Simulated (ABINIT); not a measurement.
# HfS (P-6m2) in ABINIT: notebook

The runs below take HfS through relaxation of cell and atoms, single point, with PBE.

Everything below comes from runs of ABINIT 10.8.3 (patched build). Logs are shortened: lines on timing, memory, paths and dates and some standing lists are left out, and cuts for length are marked. The log counts tension as positive stress, the text compression.

**1. The crystal as given**

It takes space group P-6m2 (No. 187, hexagonal). Conventional cell: a = 3.385 Å, b = 3.385 Å, c = 3.429 Å, α = 90.00°, β = 90.00°, γ = 120.00°. Hf (site symmetry -6m2) is surrounded by 6 S at 2.60 Å. S (site symmetry -6m2) is surrounded by 6 Hf at 2.60 Å.

The cell comes from a database or a generator and needn't be the stable form of this composition.

**2. Relaxation of cell and atoms, PBE**

run.abi reads:

```
pp_dirpath "./"
pseudos "Hf.GGA_PBE-JTH.xml, S.GGA_PBE-JTH.xml"

acell 3.3851959966 3.3851959966 3.42923596 Angstrom
rprim
     1.0000000000     0.0000000000     0.0000000000
    -0.5000000000     0.8660254038     0.0000000000
     0.0000000000     0.0000000000     1.0000000000
ntypat 2
znucl 72 16
natom 2
typat 1 2
chkprim 0
chksymtnons 0
tolsym 1.0e-6
xred
            0.0            0.0            0.0
            2/3            1/3            1/2

ecut 20.0
pawecutdg 40.0
pawxcdev 0
ecutsm 0.5

kptopt 1
ngkpt 7 7 6
nshiftk 1
shiftk 0.0 0.0 0.0

ixc 11

nband 13
occopt 3
tsmear 0.00183747

nstep 80
tolvrs 1.0e-10

iomode 3
prteig 0
prtebands 0
prtwf 0
prtden 0

ionmov 2
optcell 2
ntime 50
tolmxf 2.0e-5
dilatmx 1.08
```

Potentials or basis: JTH PAW PBE v2.0.

Launch:

```sh
abinit run.abi > log 2>&1
```

run.abo:

```text
.Version 10.8.3 of ABINIT
 Symmetries : space group P-6 m 2 (#187); Bravais hP (primitive hexag.)
================================================================================
 Values of the parameters that define the memory need of the present run
     intxc =       0    ionmov =       2      iscf =      17    lmnmax =      18
     lnmax =       6     mgfft =      30  mpssoang =       3    mqgrid =    3001
     natom =       2  nloc_mem =       2    nspden =       1   nspinor =       1
    nsppol =       1      nsym =      12    n1xccc =       1    ntypat =       2
    occopt =       3   xclevel =       2
       mpw =        1248          nfft =       27000          nkpt =          32
 PAW method is used; the additional fine FFT grid is defined by:
   mgfftf=        40    nfftf =     64000
================================================================================
================================================================================

--------------------------------------------------------------------------------
------------- Echo of variables that govern the present computation ------------
--------------------------------------------------------------------------------
 -outvars: echo values of preprocessed input variables --------
            acell      6.3970933161E+00  6.3970933161E+00  6.4803167855E+00 Bohr
              amu      1.78490000E+02  3.20660000E+01
          chkprim           0
      chksymtnons           0
          dilatmx      1.08000000E+00
             ecut      2.00000000E+01 Hartree
           ecutsm      5.00000000E-01 Hartree
           ionmov           2
              ixc          11
         kptrlatt        7    0    0      0    7    0      0    0    6
          kptrlen      3.88819007E+01
            natom           2
            nband          13
            ngfft          30      30      30
          ngfftdg          40      40      40
             nkpt          32
            nstep          80
             nsym          12
            ntime          50
           ntypat           2
           occopt           3
          optcell           2
        pawecutdg      4.00000000E+01 Hartree
         pawxcdev           0
           prtden           0
        prtebands           0
           prteig           0
            prtwf           0
            rprim      1.0000000000E+00  0.0000000000E+00  0.0000000000E+00
                      -5.0000000000E-01  8.6602540380E-01  0.0000000000E+00
                       0.0000000000E+00  0.0000000000E+00  1.0000000000E+00
          spgroup         187
           tolmxf      2.00000000E-05
           tolsym      1.00000000E-06
           tolvrs      1.00000000E-10
           tsmear      1.83747000E-03 Hartree
            typat      1  2
           useylm           1
           xangst      0.0000000000E+00  0.0000000000E+00  0.0000000000E+00
                       1.6925979983E+00  9.7722190997E-01  1.7146179800E+00
            xcart      0.0000000000E+00  0.0000000000E+00  0.0000000000E+00
                       3.1985466580E+00  1.8466817741E+00  3.2401583928E+00
             xred      0.0000000000E+00  0.0000000000E+00  0.0000000000E+00
                       6.6666666667E-01  3.3333333333E-01  5.0000000000E-01
            znucl       72.00000   16.00000

================================================================================

 chkinp: Checking input parameters for consistency.

================================================================================
== DATASET  1 ==================================================================

--- !DatasetInfo
iteration_state: {dtset: 1, }
dimensions: {natom: 2, nkpt: 32, mband: 13, nsppol: 1, nspinor: 1, nspden: 1, mpw: 1248, }
cutoff_energies: {ecut:  20.0, pawecutdg:  40.0, }
electrons: {nelect:   1.80000000E+01, charge:   0.00000000E+00, occopt:   3.00000000E+00, tsmear:   1.83747000E-03, }
meta: {optdriver: 0, ionmov: 2, optcell: 2, iscf: 17, paral_kgb: 0, }
...

 Exchange-correlation functional for the present dataset will be:
  GGA: Perdew-Burke-Ernzerhof functional - ixc=11
  J.P.Perdew, K.Burke, M.Ernzerhof, PRL 77, 3865 (1996)

 Real(R)+Recip(G) space primitive vectors, cartesian coordinates (Bohr,Bohr^-1):
 R(1)=  6.3970933  0.0000000  0.0000000  G(1)=  0.1563210  0.0902520  0.0000000
 R(2)= -3.1985467  5.5400453  0.0000000  G(2)=  0.0000000  0.1805039  0.0000000
 R(3)=  0.0000000  0.0000000  6.4803168  G(3)=  0.0000000  0.0000000  0.1543134
 Unit cell volume ucvol=  2.2966364E+02 bohr^3
 Angles (23,13,12)=  9.00000000E+01  9.00000000E+01  1.20000000E+02 degrees

 Coarse grid specifications (used for wave-functions):

 getcut: wavevector=  0.0000  0.0000  0.0000  ngfft=  30  30  30
         ecut(hartree)=     23.328   => boxcut(ratio)=   2.12922

 Fine grid specifications (used for densities):

 getcut: wavevector=  0.0000  0.0000  0.0000  ngfft=  40  40  40
         ecut(hartree)=     46.656   => boxcut(ratio)=   2.00745

--- Pseudopotential description ------------------------------------------------
- pspini: atom type   1  psp file is ./Hf.GGA_PBE-JTH.xml
 Pseudopotential format is: paw10
 basis_size (lnmax)=  6 (lmn_size= 18), orbitals=   0   0   1   1   2   2
 Spheres core radius: rc_sph= 2.41119446
 Shapefunction is SIN type: shapef(r)=[sin(pi*r/rshp)/(pi*r/rshp)]**2
 Radius for shape functions =  2.41119446
 Compensation charge density is not taken into account in XC energy/potential

- pspini: atom type   2  psp file is ./S.GGA_PBE-JTH.xml
 Pseudopotential format is: paw10
 basis_size (lnmax)=  4 (lmn_size=  8), orbitals=   0   0   1   1
 Spheres core radius: rc_sph= 1.90380259
 Shapefunction is SIN type: shapef(r)=[sin(pi*r/rshp)/(pi*r/rshp)]**2
 Radius for shape functions =  1.40128485
 Compensation charge density is not taken into account in XC energy/potential

   1.72914316E+03                                ecore*ucvol(ha*bohr**3)
--------------------------------------------------------------------------------

================================================================================

=== [ionmov= 2] Broyden-Fletcher-Goldfarb-Shanno method (forces)
================================================================================

--- Iteration: ( 1/50) Internal Cycle: (1/1)
--------------------------------------------------------------------------------

---SELF-CONSISTENT-FIELD CONVERGENCE--------------------------------------------

--- !BeginCycle
iteration_state: {dtset: 1, itime: 1, icycle: 1, }
solver: {iscf: 17, nstep: 80, nline: 4, wfoptalg: 10, }
tolerances: {tolvrs: 1.00E-10, }
...

     iter   Etot(hartree)      deltaE(h)  residm     nres2
 ETOT  1  -59.764284870312    -5.976E+01 4.779E+00 1.137E+00
 ETOT  2  -60.474393910846    -7.101E-01 4.692E-02 9.874E-01
 ETOT  3  -60.469797545843     4.596E-03 2.336E-02 1.372E-01
 ETOT  4  -60.469813988220    -1.644E-05 9.070E-03 1.022E-02
 ETOT  5  -60.469840970175    -2.698E-05 3.211E-03 6.931E-04
 ETOT  6  -60.469839494831     1.475E-06 9.325E-03 1.169E-04
 ETOT  7  -60.469839389696     1.051E-07 5.182E-04 1.277E-05
 ETOT  8  -60.469839376362     1.333E-08 1.326E-03 1.963E-07
 ETOT  9  -60.469839379547    -3.185E-09 4.080E-04 3.130E-08
 ETOT 10  -60.469839379645    -9.863E-11 7.250E-04 8.098E-10
 ETOT 11  -60.469839379643     1.918E-12 3.886E-04 1.697E-10
 ETOT 12  -60.469839379642     1.563E-12 4.151E-04 4.363E-12
[... 625 lines left out ...]
 Gradient of E wrt nuclear positions in reduced coordinates (gred)
  0.00000000000000E+00  0.00000000000000E+00  0.00000000000000E+00
  0.00000000000000E+00  0.00000000000000E+00  0.00000000000000E+00
 Scale of Primitive Cell (acell) [bohr]
  6.42817278154764E+00  6.42817278163427E+00  6.49999980071485E+00
 Real space primitive translations (rprimd) [bohr]
  6.42817278154764E+00  0.00000000000000E+00  0.00000000000000E+00
 -3.21408639077382E+00  5.56696092883597E+00  0.00000000000000E+00
  0.00000000000000E+00  0.00000000000000E+00  6.49999980071485E+00
 Unitary Cell Volume (ucvol) [Bohr^3]=  2.32605006539940E+02
 Angles (23,13,12)= [degrees]
  9.00000000000000E+01  9.00000000000000E+01  1.19999999999554E+02
 Lengths [Bohr]
  6.42817278154764E+00  6.42817278163427E+00  6.49999980071485E+00
 Stress tensor in cartesian coordinates (strten) [Ha/bohr^3]
  1.79996268029337E-08  0.00000000000000E+00  0.00000000000000E+00
  0.00000000000000E+00  1.79984782841536E-08  0.00000000000000E+00
  0.00000000000000E+00  0.00000000000000E+00  4.65754366324456E-09
 Total energy (etotal) [Ha]= -6.04699346023342E+01

 Difference of energy with previous step (new-old):
           Absolute (Ha)=-2.64822E-09
           Relative     =-4.37940E-11

 At Broyd/MD step   7, gradients are converged :
  max grad (force/stress) = 1.8000E-06 < tolmxf= 2.0000E-05 ha/bohr (free atoms)

================================================================================

 ----iterations are completed or convergence reached----

 Mean square residual over all n,k,spin=   20.463E-10; max=  77.866E-08
 reduced coordinates (array xred) for    2 atoms
       0.000000000000      0.000000000000      0.000000000000
       0.666666666667      0.333333333333      0.500000000000
 rms dE/dt=  0.0000E+00; max dE/dt=  0.0000E+00; dE/dt below (all hartree)
    1       0.000000000000      0.000000000000      0.000000000000
    2       0.000000000000      0.000000000000      0.000000000000

 cartesian coordinates (angstrom) at end:
    1     -0.00000000000000     0.00000000000000     0.00000000000000
    2      1.70082127071712     0.98196961850962     1.71982588153942

 cartesian forces (hartree/bohr) at end:
    1     -0.00000000000000    -0.00000000000000    -0.00000000000000
    2     -0.00000000000000    -0.00000000000000    -0.00000000000000
 frms,max,avg= 0.0000000E+00 0.0000000E+00   0.000E+00  0.000E+00  0.000E+00 h/b

 cartesian forces (eV/Angstrom) at end:
    1     -0.00000000000000    -0.00000000000000    -0.00000000000000
    2     -0.00000000000000    -0.00000000000000    -0.00000000000000
 frms,max,avg= 0.0000000E+00 0.0000000E+00   0.000E+00  0.000E+00  0.000E+00 e/A
 length scales=  6.428172781548  6.428172781634  6.499999800715 bohr
              =  3.401642541434  3.401642541480  3.439651763079 angstroms
 Fermi (or HOMO) energy (hartree) =   0.15411   Average Vxc (hartree)=  -0.43291
 Eigenvalues (hartree) for nkpt=  32  k points:
 kpt#   1, nband= 13, wtk=  0.00340, kpt=  0.0000  0.0000  0.0000 (reduced coord)
  -2.15285   -1.00388   -0.99434   -0.99434   -0.44764    0.00224    0.00224    0.00912
   0.03773    0.20332    0.24434    0.24434    0.25742
      occupation numbers for kpt#   1
   2.00000    2.00000    2.00000    2.00000    2.00000    2.00000    2.00000    2.00000
   2.00000    0.00000    0.00000    0.00000    0.00000
 prteigrs : prtvol=0 or 1, do not print more k-points.

--- !EnergyTerms
iteration_state     : {dtset: 1, itime: 7, icycle: 1, }
comment             : Components of total free energy in Hartree
kinetic             :  9.97271223335741E+00
hartree             :  7.23037644562760E+00
xc                  : -1.27937093348297E+01
Ewald energy        : -5.02158641843988E+01
psp_core            :  7.43381744759795E+00
local_psp           : -4.11753669230374E+00
PAW spherical_terms : -1.79796149592384E+01
internal            : -6.04698190441878E+01
'-kT*entropy'       : -1.13889251742958E-04
total_energy        : -6.04699329334395E+01
total_energy_eV     : -1.64547070132039E+03
...

--- !EnergyTermsDC
iteration_state     : {dtset: 1, itime: 7, icycle: 1, }
comment             : '"Double-counting" decomposition of free energy'
band_energy         : -1.12628884421707E+01
Ewald energy        : -5.02158641843988E+01
psp_core            :  7.43381744759795E+00
xc_dc               : -1.22081338814706E+01
PAW spherical_terms :  5.78324834735973E+00
internal            : -6.04698207130825E+01
'-kT*entropy'       : -1.13889251742958E-04
total_energy_dc     : -6.04699346023342E+01
total_energy_dc_eV  : -1.64547074673333E+03
...

--- !EnergyTermsWithPAWCore
iteration_state     : {dtset: 1, itime: 7, icycle: 1, }
comment             : 'Components of total free energy, including PAW core contributions'
Total energy        : -1.54777932578464E+04
Total energy DC     : -1.54777932595153E+04
Total energy (eV)   : -4.21172210574699E+05
Total energy DC (eV): -4.21172210620112E+05
...

 Cartesian components of stress tensor (hartree/bohr^3)
  sigma(1 1)=  1.79996268E-08  sigma(3 2)=  0.00000000E+00
  sigma(2 2)=  1.79984783E-08  sigma(3 1)=  0.00000000E+00
  sigma(3 3)=  4.65754366E-09  sigma(2 1)=  0.00000000E+00

-Cartesian components of stress tensor (GPa)         [Pressure= -3.9871E-04 GPa]
- sigma(1 1)=  5.29567304E-04  sigma(3 2)=  0.00000000E+00
- sigma(2 2)=  5.29533513E-04  sigma(3 1)=  0.00000000E+00
- sigma(3 3)=  1.37029666E-04  sigma(2 1)=  0.00000000E+00

== END DATASET(S) ==============================================================
================================================================================

 -outvars: echo values of variables after computation  --------
            acell      6.4281727815E+00  6.4281727816E+00  6.4999998007E+00 Bohr
           etotal     -6.0469934602E+01
            fcart     -0.0000000000E+00 -0.0000000000E+00 -0.0000000000E+00
                      -0.0000000000E+00 -0.0000000000E+00 -0.0000000000E+00
            rprim      1.0000000000E+00  0.0000000000E+00  0.0000000000E+00
                      -4.9999999999E-01  8.6602540379E-01  0.0000000000E+00
                       0.0000000000E+00  0.0000000000E+00  1.0000000000E+00
           strten      1.7999626803E-08  1.7998478284E-08  4.6575436632E-09
                       0.0000000000E+00  0.0000000000E+00  0.0000000000E+00
           xangst     -1.8612403271E-28  8.8511867678E-28  0.0000000000E+00
                       1.7008212707E+00  9.8196961851E-01  1.7198258815E+00
             xred      9.5512526562E-29  3.0045691167E-28  0.0000000000E+00
                       6.6666666667E-01  3.3333333333E-01  5.0000000000E-01
 Calculation completed.
```

Wall time 72 s (1 thread of AMD EPYC 7R43 (Zen 3), shared host); peak memory 0.12 GiB.

What came out:

```yaml
Free_energy: -1645.4707 eV
Relaxed_volume: 17.23 Å³/atom
Relaxed_cell: a = 3.402 Å, b = 3.402 Å, c = 3.440 Å, α = 90.00°, β = 90.00°, γ = 120.00°
Space_group_after_relaxing_to_0.05_Å: P-6m2 (No. 187)
Energy_gained_by_relaxing: 1.3 meV/atom
Ionic_steps: 7
Pressure_after_relaxing: 0.0 GPa
Band_gap_on_the_k_mesh: none (metal or under the smearing width)
```

The path:
```tsv
step	energy change (eV)	largest force (eV/Å)	pressure (GPa)	volume (Å³)
1	0.0000	0.0000	1.98	34.03
2	-0.0019	0.0000	1.01	34.24
3	-0.0026	0.0000	0.02	34.46
4	-0.0026	0.0000	0.00	34.46
5	-0.0026	0.0000	-0.03	34.47
6	-0.0026	0.0000	-0.01	34.47
7	-0.0026	0.0000	0.00	34.47
```

Final structure:
```
Hf S
1.0
     3.40164    0.00000    0.00000
    -1.70082    2.94591    0.00000
     0.00000    0.00000    3.43965
Hf S
1 1
Direct
  0.00000 0.00000 0.00000
  0.66667 0.33333 0.50000
```

**3. Single point, PBE (cell relaxed)**

run.abi reads:

```
# Pseudopotentials
pp_dirpath "./"
pseudos "Hf.GGA_PBE-JTH.xml, S.GGA_PBE-JTH.xml"

# Structure
acell 6.4281727745 6.4281727839 6.4999998094
rprim
     1.0000000000     0.0000000000     0.0000000000
    -0.4999999993     0.8660254042     0.0000000000
     0.0000000000     0.0000000000     1.0000000000
ntypat 2
znucl 72 16
natom 2
typat 1 2
xred
     0.0000000000     0.0000000000     0.0000000000
     0.6666666700     0.3333333300     0.5000000000
chkprim 0
chksymtnons 0
tolsym 1.0e-6

# Plane-wave basis
ecut 20.0
pawecutdg 40.0
pawxcdev 0

# k points
kptopt 1
ngkpt 7 7 6
nshiftk 1
shiftk 0.0 0.0 0.0

# Exchange and correlation
ixc 11

# Bands and occupations
nband 13
occopt 3
tsmear 0.05 eV

# SCF cycle
nstep 100
tolvrs 1.0e-9

# Output
iomode 3
prtwf 0
prtden 0
prteig 0
prtebands 0
enunit 2
```

Potentials or basis: JTH PAW PBE v2.0.

Launch:

```sh
abinit run.abi > log 2>&1
```

Run time: 11 s. Hardware: 1 thread of AMD EPYC 7R43 (Zen 3), shared host; peak memory 0.11 GiB.

The run converged. Its results:

| Quantity | Value |
| --- | --- |
| Free energy | -1645.4715 eV |
| Pressure | -0.2 GPa |
| Band gap on the k mesh | none (metal or under the smearing width) |
| Valence electrons inside the program's atomic spheres | Hf 9.53; S 3.67 |

Levels at points of the mesh, in eV from the Fermi level:
```csv
k point,band 5,band 6,band 7,band 8,band 9,band 10,band 11,band 12,band 13
"(0.00, 0.00, 0.00)",-16.37,-4.13,-4.13,-3.95,-3.17,1.34,2.45,2.46,2.81
"(0.00, 0.00, 0.50)",-14.84,-8.90,-3.71,-3.71,-0.09,-0.09,1.91,1.91,2.09
```

Spin-orbit coupling is left out, which matters for the levels of Hf.
